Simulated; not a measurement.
## Sr3SnO under changes of volume

One of the cells (26.844 Å³/atom); the others are scaled copies at fixed shape and fractional positions:

```
CELL_PARAMETERS angstrom
5.12000 0.00000 0.00000
0.00000 5.12000 0.00000
0.00000 0.00000 5.12000
ATOMIC_POSITIONS crystal
Sn 0.00000 0.00000 0.00000
Sr 0.50000 0.50000 0.00000
Sr 0.50000 0.00000 0.50000
Sr 0.00000 0.50000 0.50000
O 0.50000 0.50000 0.50000
```

```yaml
Program: an electronic-structure code
Functional: PBE
Potentials_or_basis: built-in PAW earlier set
Cutoff: "930 eV (not typed: the program's choice for these potentials)"
k_mesh: 5 × 5 × 5
Occupations: fermi-dirac, width 0.05 eV
Spin: no spin polarisation
```

| volume (Å³/atom) | energy over the lowest point (meV/atom) | pressure (GPa) |
| --- | --- | --- |
| 25.233 | 34.74 | 5.0 |
| 25.770 | 20.28 | 3.7 |
| 26.307 | ? | ? |
| 26.844 | 3.38 | 1.4 |
| 27.380 | 0.17 | 0.5 |
| 27.917 | 0.00 | -0.4 |
| 28.454 | 2.57 | -1.1 |

Problem. What does the run at 26.307 Å³/atom give?

Solution. Energy over the lowest point 9.96 meV/atom; pressure 2.5 GPa.

Worked out: A Birch-Murnaghan fit of order 3 (a polynomial in V^(-2/3)) to the other rows has its minimum at 27.68 Å³/atom with B0 = V·E''(V) = 44 GPa and B' = 4.3. It gives 9.96 meV/atom at 26.307 Å³/atom, against the run's 9.96, and -dE/dV = 2.5 GPa, against 2.5.

Energies are extrapolated to zero smearing.

Time and hardware: 7 timed runs behind this (PBE single point; inputs of 5 atoms) took 25 to 37 s of wall time each (median 30 s), on 2 threads of AMD EPYC 7571. Launch command: `dft run input.yaml --threads 2 --pin off --max-ram 5120MiB --backend cpu --events-out ev --progress --plain --runs-dir out`. The hosts were shared, so the times are rough. The program was a development build.
